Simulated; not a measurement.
Runs of the program on CrBr2. It takes space group C2/m (No. 12, monoclinic). The conventional cell has a = 7.489 Å, b = 3.662 Å, c = 6.507 Å, α = 90.00°, β = 96.41°, γ = 90.00°. Br (site symmetry m) is surrounded by 2 Cr at 2.55 Å. Cr (site symmetry 2/m) is surrounded by 4 Br at 2.55 Å. The cell is a database's computed one.

| task | level | cell | k mesh | cutoff (eV) | points for each segment of the path | mesh quality | gap on the mesh (eV) | pressure (GPa) | moment (μB) | largest force (eV/Å) |
| --- | --- | --- | --- | --- | --- | --- | --- | --- | --- | --- |
| relaxation of cell and atoms | PBEsol | relaxed | 8 × 8 × 4 | 420 | - | not flagged | 0.22 | 0.0 | 4.00 | - |
| band structure | PBEsol | as given | 8 × 8 × 4 | 420 | 14 | not flagged | 0.40 | -2.4 | 4.00 | 0.40 |
| band structure | HSEsol | as given | 4 × 4 × 2 | 420 | 4 | coarse | 2.91 | -1.7 | 4.00 | (b) |
| band structure | r2SCAN0 | as given | 4 × 4 × 2 | 500 | 4 | coarse | (a) | -0.4 | 4.00 | (c) |
| band structure | HSE03 | as given | 4 × 4 × 2 | 420 | 4 | coarse | 2.75 | -0.2 | 4.00 | 0.11 |

Alike in all rows: potentials or basis built-in PAW; spin collinear, ferromagnetic start; smearing fermi-dirac 0.05 eV.

Task: Fill in the values left out.

Result: (a) 4.27; (b) 0.30; (c) 0.08.

Caveats: some runs use coarse meshes; the PAW data sets come from PBE, with cores solved anew for the run's functional, which leaves a small shift of forces and pressure; the magnetic or orbital state may not be the lowest (some runs); the thresholds are loose for stress (some runs); this functional lacks dispersion, which binds the layers, so the pressure and a relaxed spacing across them are unreliable (some runs); the plane-wave basis is chosen anew once the cell has moved, so the energies of steps on either side of that aren't comparable (some runs).

A k mesh can miss the band edges, and the runs leave out spin-orbit coupling on Br.

Wall-clock times with 3 atoms in the input: PBEsol cell relaxation, 25 s on 2 threads; PBEsol band structure, 40 s on one thread; HSE03 band structure, 3.5 min on 2 threads; HSEsol band structure, 3.5 min on 2 threads; r2SCAN0 band structure, 6.6 min on 2 threads. They ran on various Intel Xeon processors. Launch command of the longest: `dft run input.yaml --threads 2 --pin off --max-ram 5632MiB --backend cpu --events-out ev --progress --plain --runs-dir out`. This isn't a like-for-like benchmark. The hosts were shared, so the times are rough. The program was a development build.
